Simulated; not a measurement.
# Two structures of TiRh₃ under several functionals

Plane-wave DFT with scalar-relativistic PAW potentials (420 eV, r2SCAN 500 eV). Each structure was relaxed within its symmetry at each level.
A. Pm-3m, 4 atoms in the computed cell, a = 3.821 Å; sites (symmetry × multiplicity) Ti m-3m × 1, Rh 4/mm.m × 3
B. Fm-3m, 4 atoms in the computed cell, a = 6.126 Å; sites (symmetry × multiplicity) Ti m-3m × 4, Rh -43m × 8 + m-3m × 4
(cells at r2SCAN)

Q: Does the choice of functional change which is lower?

A:
| level | E(B) − E(A) (meV/atom) | V(A) (Å³/atom) | V(B) (Å³/atom) |
| --- | --- | --- | --- |
| r2SCAN | 390 | 13.94 | 14.37 |
| PBE | 365 | 14.25 | 14.70 |

No: at every level A is lower; the difference varies by 25 meV/atom between levels.

Timing: 4 timed runs behind this (inputs of 4 atoms) needed 15 s to 1.7 min of wall time each, on 1 to 2 threads of Arm Neoverse V1 or Arm Neoverse V2. The hosts were shared with other jobs. The program was a development build.
